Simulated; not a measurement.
Crystal: Bi2Pd (Urvantsevite).

```
CELL_PARAMETERS angstrom
-1.68100 1.68100 6.49150
1.68100 -1.68100 6.49150
1.68100 1.68100 -6.49150
ATOMIC_POSITIONS crystal
Bi 0.63700 0.63700 0.00000
Bi 0.36300 0.36300 0.00000
Pd 0.00000 0.00000 0.00000
```

```yaml
Program: an electronic-structure code
Task: relaxation of cell and atoms
Functional: BLYP
Potentials_or_basis: built-in PAW
Cutoff: "420 eV (not typed: the program's choice for these potentials)"
k_mesh: 11 × 11 × 11
Occupations: fermi-dirac, width 0.05 eV
Spin: no spin polarisation
```

At the start: volume 24.46 Å³/atom.

**Question.** Where does the relaxation end?

**Answer.** It ends after 5 steps and the volume is 27.93 Å³/atom (+14.2 %); space group I4/mmm (No. 139, to 0.05 Å).

The path:
```
step  energy change (eV)  largest force (eV/Å)  volume (Å³)
   1              0.0000                0.2747        73.37
   2             -0.2003                0.2563        84.41
   3             -0.2178                0.0269        83.80
   4             -0.2180                0.0010        83.80
   5             -0.2208                0.0003        83.80
```

Final structure:
```cif
data_structure
_symmetry_space_group_name_H-M 'P 1'
_symmetry_Int_Tables_number 1
_cell_length_a 7.2776
_cell_length_b 7.2776
_cell_length_c 7.2776
_cell_angle_alpha 152.179
_cell_angle_beta 152.179
_cell_angle_gamma 39.751
_cell_volume 83.80
loop_
_atom_site_label
_atom_site_type_symbol
_atom_site_fract_x
_atom_site_fract_y
_atom_site_fract_z
_atom_site_occupancy
Bi1 Bi 0.63056 0.63056 0.00000 1
Bi2 Bi 0.36944 0.36944 0.00000 1
Pd1 Pd 0.00000 0.00000 0.00000 1
```

Caveat: the plane-wave basis is chosen anew once the cell has moved, so the energies of steps on either side of that aren't comparable; the volume moved by +14 % from the deposited cell, more than functionals usually miss; the PAW data sets come from PBE, with cores solved anew for the run's functional, which leaves a small shift of forces and pressure.

Time and hardware: the BLYP cell relaxation behind this (3 atoms in its input) took 28 s (wall time) on 2 threads of Intel Xeon Platinum 8488C (Sapphire Rapids), with a peak memory of 0.61 GiB. Command: `dft run input.yaml --threads 2 --pin off --max-ram 5632MiB --backend cpu --events-out ev --progress --plain --runs-dir out`. The host was shared with other jobs. The program was a development build.
